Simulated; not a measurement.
CdF2: the effect of functional

CdF2:

```
CELL_PARAMETERS angstrom
0.00000 2.74684 2.74684
2.74684 0.00000 2.74684
2.74684 2.74684 0.00000
ATOMIC_POSITIONS crystal
Cd 0.00000 0.00000 0.00000
F 0.75000 0.75000 0.75000
F 0.25000 0.25000 0.25000
```

The cell isn't the ideal one: volume scaled by 1.06.

Alike in all runs:

* Program: an electronic-structure code
* Task: single point
* Potentials or basis: all-electron LAPW, scalar-relativistic
* Cutoff: 280 eV (chosen from the basis error)
* Basis error allowed: 0.002 eV/atom
* k mesh: 9 × 9 × 9
* Occupations: fermi-dirac, width 0.05 eV
* Spin: no spin polarisation

| functional | gap on the mesh (eV) | pressure (GPa) |
| --- | --- | --- |
| LDA | 2.62 | -10.6 |
| PBEsol | 2.76 | -5.7 |
| r2SCAN | ? | ? |

What does the run with functional r2SCAN give?

gap on the mesh 3.61 eV; pressure -5.8 GPa.

Caveats: an odd mesh through Γ misses points on the zone boundary, where band edges often lie.

Wall time of the runs with 3 atoms in the input: LDA single point, 5.7 s; PBEsol single point, 5.7 s; r2SCAN single point, 7.4 s. They ran on 2 threads of Arm Neoverse V1. This isn't a like-for-like benchmark. The hosts were shared with other jobs. The program was a development build.
